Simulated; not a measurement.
Ag, settings compared

Run with:

```bash
dft run input.yaml --threads 1 --pin off --max-ram 2560MiB --backend cpu --events-out ev --progress --plain --runs-dir out
```

The input file (plane waves):

```yaml
crystal:
  lattice:
    - [2.88423191, 0.0, 0.0]
    - [-1.44211595, 2.49781558, 0.0]
    - [0.0, 0.0, 9.99318102]
  atoms:
    - { symbol: Ag, position: [0.3333, 0.6667, 0.25] }
    - { symbol: Ag, position: [0.6666, 0.3333, 0.75] }
    - { symbol: Ag, position: [0.0, 0.0, 0.0] }
    - { symbol: Ag, position: [0.0, 0.0, 0.5] }
  symmetry: { tolerance: 0.0003 }
kpoints:
  mp_grid: { grid: [7, 7, 2], shift: [0, 0, 0] }
magnetization:
  spin_polarized: false
scf:
  occupations: { method: fermi_dirac, width: 0.1042 }
hamiltonian:
  pseudopotentials: { kind: paw }
  xc: pbe
basis:
  ecutwfc: 420
output:
  forces: true
  stress: true
  eigenvalues: true
```

Origin of the cell: a database entry, scaled a little.

Output of this run (shortened):

```
SCF iter   1: F=—  HF=-30362.232071 eV  Δρ=1.15e-3  dr2=5.29e-4  defer=19
SCF iter   2: F=—  HF=-30362.233651 eV  Δρ=6.91e-4  dr2=2.22e-4  defer=17
SCF iter   3: F=—  HF=-30362.233760 eV  Δρ=1.31e-4  dr2=9.73e-6  defer=6
SCF iter   4: F=—  HF=-30362.233757 eV  Δρ=5.59e-5  dr2=1.05e-6  defer=6
SCF iter   5: F=—  HF=-30362.233757 eV  Δρ=1.37e-5  dr2=1.10e-7  defer=6
SCF iter   6: F=-30362.233757 eV  HF=-30362.233757 eV  Δρ=3.71e-6  dr2=9.09e-9
SCF 1 converged in 6 iterations: F = -30362.233757 eV  dr2 = 9.09e-9
SCF converged after 6 iterations
Free energy (F): -30362.233757 eV
Harris-Foulkes:  -30362.233757 eV  (|F-HF|=4.00e-9)
Internal energy: -30362.192975 eV  (E = F + TS)
E sigma→0 (E₀):  -30362.213366 eV
Entropy (-TS):   -0.040783 eV (-10.196 meV/atom)
Fermi energy:    16.081859 eV
--- Per-component energies (eV) ---
  E_band       = -1015.451789
  E_kinetic    = 2107.882510
  E_local      = -9123.806579  (includes V_loc(G=0)·N_el)
  E_nonlocal   = 320.319873
  E_hartree    = 4132.589003
  E_xc         = -738.730680
  E_vxc        = -938.557563  (∫ρ·V_xc dr)
  E_paw        = -15608.271943  (= ΣΔE_a)
  E_vpaw       = -1646.461786  (= ΣTr[D̂ρ^β])
  E_aug_tail   = 0.001272  (compensation charges beyond the density's cutoff)
  E_ewald      = -11452.176431
  E_smearing   = -0.040783  (= −TS)
  Σ components = -30362.233757   (vs F -30362.233757, Δ=0.00e0)
--- Forces (eV/Å), atoms counted from 1 ---
  atom   1  Ag     0.000000     0.000000     0.000000
  atom   2  Ag    -0.000000    -0.000000     0.000000
  atom   3  Ag    -0.000000     0.000000    -0.000000
  atom   4  Ag     0.000000     0.000000     0.000000
  max |Σ_I F_I| component: 2.31e-18 eV/Å
--- Stress (GPa, compression-positive) ---
        1.631547      -0.000000       0.000000
        0.000000       1.631547       0.000000
        0.000000       0.000000      -4.081752
  P = ⅓ Tr σ = -0.2729 GPa (-2.729 kbar)
```

The same input was run again with these changes:

1. `accuracy` default → medium
2. `basis.ecutwfc` 420 → "600 eV"; `scf.occupations.width` 0.1042 → default; `scf.occupations.method` fermi_dirac → tetrahedron
3. `scf.mixing.preconditioner` default → none
4. `basis.ecutwfc` 420 → "400 K"; `scf.max_iter` default → 75

| run | end | SCF iterations | P (GPa) | max force component (eV/Å) | gap on mesh (eV) | moment (μB) | ΔE(σ→0) (meV/atom) |
| --- | --- | --- | --- | --- | --- | --- | --- |
| base | converged | 6 | -0.27 | 0.000 | none | – | 0 |
| 1 | converged | 6 | -0.27 | 0.000 | none | – | 0.00 |
| 2 | converged | 6 | -0.55 | 0.000 | none | – | -1.60 |
| 3 | converged | 6 | -0.27 | 0.000 | none | – | 0.00 |
| 4 | input refused | 0 | – | – | – | – | – |

Energies are compared only where functional, datasets, charge and starting cell are the same.

Caveats of the base run: the k mesh is coarse if the cell is a metal.

Run 2: forces and stress under tetrahedra may miss the slope of the energy.

The base run ran for 1.4 s of wall time on 1 CPU thread(s) of a shared host, from the program's own first density.
